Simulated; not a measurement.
# InCu2: further runs on the relaxed cell

An exercise on one series of results from a longer session: the logs are not shown, and one member is left open.

Program: an electronic-structure code. Level of theory: DFT PBEsol, scalar-relativistic, plane waves, PAW. These are calculated values, not measurements.

### Starting point

The structure is hexagonal, space group P6_3/mmc (No. 194). The conventional cell has a = 4.393 Å, b = 4.393 Å, c = 5.257 Å, α = 90.00°, β = 90.00°, γ = 120.00°. Around In (site symmetry -6m2) lie 11 Cu at 2.54 to 2.86 Å. Cu (site symmetry -6m2) is surrounded by 5 In at 2.54 to 2.63 Å and 6 Cu at 2.86 Å. Around Cu (site symmetry -3m) lie 8 Cu at 2.63 to 2.86 Å and 6 In at 2.86 Å.

Structure file:

```cif
data_structure
_symmetry_space_group_name_H-M 'P6_3/mmc'
_symmetry_Int_Tables_number 194
_cell_length_a 4.3934
_cell_length_b 4.3934
_cell_length_c 5.2567
_cell_angle_alpha 90.000
_cell_angle_beta 90.000
_cell_angle_gamma 120.000
_cell_volume 87.87
loop_
_atom_site_label
_atom_site_type_symbol
_atom_site_symmetry_multiplicity
_atom_site_Wyckoff_symbol
_atom_site_fract_x
_atom_site_fract_y
_atom_site_fract_z
_atom_site_occupancy
In1 In 2 d 0.33333 0.66667 0.75000 1
Cu1 Cu 2 c 0.33333 0.66667 0.25000 1
Cu2 Cu 2 a 0.00000 0.00000 0.00000 1
```

It is the result of an earlier relaxation at this level (volume 14.65 Å³/atom; gap on the mesh: none (metal)).

Set-up of the first run:

input.yaml

```yaml
crystal:
  lattice:
    - [4.3934055869, 0.0, 0.0]
    - [-2.1967027934, 3.8048008473, 0.0]
    - [0.0, 0.0, 5.2566902232]
  atoms:
    - { symbol: In, position: [0.3333333333, 0.6666666667, 0.75] }
    - { symbol: In, position: [0.6666666667, 0.3333333333, 0.25] }
    - { symbol: Cu, position: [0.3333333333, 0.6666666667, 0.25] }
    - { symbol: Cu, position: [0.6666666667, 0.3333333333, 0.75] }
    - { symbol: Cu, position: [0.0, 0.0, 0.0] }
    - { symbol: Cu, position: [0.0, 0.0, 0.5] }
basis:
  ecutwfc: 420
kpoints:
  mp_grid: { grid: [12, 12, 8] }
  band_path:
    path:
      - [[0.0, 0.0, 0.0], [0.5, 0.0, 0.0], [0.33333333, 0.33333333, 0.0], [0.0, 0.0, 0.0], [0.0, 0.0, 0.5], [0.5, 0.0, 0.5], [0.33333333, 0.33333333, 0.5], [0.0, 0.0, 0.5]]
      - [[0.5, 0.0, 0.5], [0.5, 0.0, 0.0]]
      - [[0.33333333, 0.33333333, 0.5], [0.33333333, 0.33333333, 0.0]]
    npoints: 14
hamiltonian:
  xc: pbesol
scf:
  occupations: { method: gaussian, width: 0.1 }
  n_extra_bands: 15
output:
  forces: true
  stress: true
  eigenvalues: true
  populations: true
  dos: { projected: true, de: 0.02, nscf_kmesh: { grid: [18, 18, 12] } }
  bader: true
  write_density: true
  write_potential: true
  elf: true
  volumetric_format: npy
```

Run with:

```sh
$ dft run input.yaml --threads 1 --pin off --max-ram 2560MiB --backend cpu --events-out ev --progress --plain --runs-dir out
```

Steps of the session up to this table: Bands, states and charges; Volume × 0.97; The cell scaled to 1.03 of its volume; The cell scaled to 0.94 of its volume; Point at V/V0 = 1.06.

One of the session's tables, all rows but one given; the rest of the session is left out.

It belongs to the step «Energy against volume». 

| volume (Å³/atom) | energy above the lowest point (meV/atom) | pressure (GPa) |
| --- | --- | --- |
| 13.766 | 21.9 | 8.56 |
| 14.206 | ? | ? |
| 14.645 | 0.0 | -0.03 |
| 15.085 | 4.7 | -3.28 |
| 15.524 | 17.5 | -5.96 |

**Question.** Estimate the row for volume (Å³/atom) = 14.206.

Worked estimate for «energy above the lowest point (meV/atom)». A straight line through the neighbours (13.766, 21.9) and (14.645, 0.0) gives 21.9 + (0.0 − 21.9) × (14.206 − 13.766) / (14.645 − 13.766) = 10.9; a parabola fitted to 3 rows on both sides gives 5.7.

As computed: energy above the lowest point (meV/atom): 5.1; pressure (GPa): 3.87. In «energy above the lowest point (meV/atom)» the line misses by +5.8 and the parabola by +0.6.

Wall times with 6 atoms in the input, where recorded: PBEsol fixed-volume relaxation (4 runs), 68 to 77 s each; PBEsol cell relaxation, 2.2 min; PBEsol single point, 2.9 min. They ran on one thread of Arm Neoverse V2. Each time covers all that its run computed. The hosts were shared, so the times are rough. The program was a development build.
